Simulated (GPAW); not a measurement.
Write an ASE script for GPAW 26.7.0 that does the following.

| Quantity | Value |
| --- | --- |
| Task | band structure |
| Functional | LDA |
| Potentials or basis | the program's PAW data sets (release 1.2.1) made for this functional |
| Cutoff | 800 eV |
| Basis | pw |
| k mesh | 10 × 10 × 8 |
| Occupations | fermi-dirac, width 0.05 eV |
| Spin | no spin polarisation |
| Maxiter | 150 |
| Band path | GMKGALHA,LM,KH |
| Band points | 60 |

The structure of NbB2 lies in POSCAR:

```
NbB2
1.0
    3.0860000000      0.0000000000      0.0000000000
   -1.5430000000      2.6725543961      0.0000000000
    0.0000000000      0.0000000000      3.3060000000
Nb B
1 2
Direct
    0.0000000000      0.0000000000      0.0000000000
    0.6666666667      0.3333333333      0.5000000000
    0.3333333333      0.6666666667      0.5000000000
```

The input as run:

run.py

```python
from ase.dft.bandgap import bandgap
from ase.io import read, write
from ase.units import GPa
from gpaw import GPAW, PW

atoms = read('POSCAR')

calc = GPAW(mode=PW(800),
            xc='LDA',
            kpts={'size': (10, 10, 8), 'gamma': True},
            occupations={'name': 'fermi-dirac', 'width': 0.05},
            nbands=21,
            convergence={'density': 1e-05, 'energy': 1e-05},
            maxiter=150,
            txt='gpaw.txt')
atoms.calc = calc
energy = atoms.get_potential_energy()
forces = atoms.get_forces()
stress = atoms.get_stress()
calc.write('gs.gpw')
write('result.traj', atoms)
print(f'Energy: {energy:.6f} eV')
print('Forces (eV/A):')
print(forces.round(4))
print('Stress (GPa):', (stress / GPa).round(3))
print('Fermi level:', round(calc.get_fermi_level(), 4), 'eV')
print(f'Gap: {bandgap(calc)[0]:.4f} eV, direct: {bandgap(calc, direct=True)[0]:.4f} eV')

path = atoms.cell.bandpath('GMKGALHA,LM,KH', npoints=60, eps=1e-4)
bs_calc = calc.fixed_density(kpts=path, symmetry='off', nbands=31,
                             convergence={'bands': 'CBM+6.0', 'eigenstates': 1e-6}, txt='bands.txt')
bs = bs_calc.band_structure()
bs.write('bs.json')
print(f'Gap on the path: {bandgap(bs_calc)[0]:.4f} eV')
```

Potentials or basis: the program's PAW data sets (release 1.2.1) made for this functional, pw.

Command:

```sh
$ OMP_NUM_THREADS=1 python run.py
```

It gave:

```
Pressure                : -6.7 GPa
Band gap along the path : none (metal or under the smearing width)
```

Run time: 70 s on 1 thread of Arm Neoverse V1, on a shared host, peak memory 0.28 GiB.
